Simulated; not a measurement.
## Several inputs for CaH₁₂Cl₂O₆

Cell: a refined structure from the COD whose atoms were relaxed with PBE, the cell held.

Space group P321 (No. 150); a = 7.8760, c = 3.9540 Å, γ = 120.00°.

```
site  Wyckoff  site symmetry       x       y       z
  Ca       1a            32.  0.0000  0.0000  0.0000
  H2       6g              1  0.7654  0.1137  0.5182
  H8       6g              1  0.4359  0.1003  0.0992
  Cl       2d            3..  0.6667  0.3333  0.4030
 O16       3f            .2.  0.7852  0.0000  0.5000
 O19       3e            .2.  0.3110  0.0000  0.0000
```

One atom of each set is listed.

Reference run. The numbers come from a DFT calculation (PBE, plane waves and PAW, scalar-relativistic, 420 eV cutoff, Γ-centred 3×3×5 k-points, Fermi–Dirac smearing 0.02 eV).

It gives V_zz (10²¹ V/m²) O19 -14.83 (η 0.71), H8 3.57 (η 0.14), Cl -3.26 (η 0.00), among others. Each of these runs changes the input as listed (caps on SCF iterations aside):

A. hamiltonian.xc: pbe → rpbe
B. kpoints.mp_grid.shift: not typed → [0.5, 0.5, 0.5]; magnetization: not typed → {spin_polarized: true}
C. total_charge: not typed → -1; kpoints.mp_grid.grid: [3, 3, 5] → [2, 2, 2]
D. kpoints.mp_grid.grid: [3, 3, 5] → [1, 1, 2]; hamiltonian.dispersion: not typed → d3bjatm

(1) Which of these changes matter for the gradients?

Answers

(1) 

| run | O19 V_zz (η) | H8 V_zz (η) | Cl V_zz (η) | largest change of a gradient tensor, all atoms | note |
| --- | --- | --- | --- | --- | --- |
| A | -15.24 (0.70) | 3.56 (0.15) | -3.31 (0.00) | 0.41 | converged |
| B | -14.83 (0.71) | 3.57 (0.14) | -3.26 (0.00) | 0.00 | converged; the mesh lowers the symmetry |
| C | -14.35 (0.74) | 3.53 (0.14) | -3.90 (0.00) | 0.74 | converged; cell charge -1 on a uniform background; no gap left; mesh coarser than the reference's; odd number of electrons without spin polarisation |
| D | -14.73 (0.72) | 3.57 (0.14) | -3.94 (0.00) | 0.68 | converged; mesh coarser than the reference's |

Several of them move the gradients by like amounts.

Run C changes total_charge, kpoints.mp_grid.grid together, so the table can't tell their shares apart.

In run D the shift comes from kpoints.mp_grid.grid: the other keys steer the path to self-consistency or leave the density as it is.

On the reference run: The lattice is static: at room temperature water may turn and average the couplings of its hydrogen.

Run times: 5 timed runs behind this (inputs of 21 atoms) took 4 to 26 s of wall time each (median 9.2 s), on one thread of AMD EPYC 9R45 (Zen 5). Launch command: `dft run input.yaml --threads 1 --pin off --max-ram 3072MiB --backend cpu --events-out ev --progress --plain --runs-dir out`. The hosts were shared with other jobs. The program was a development build.
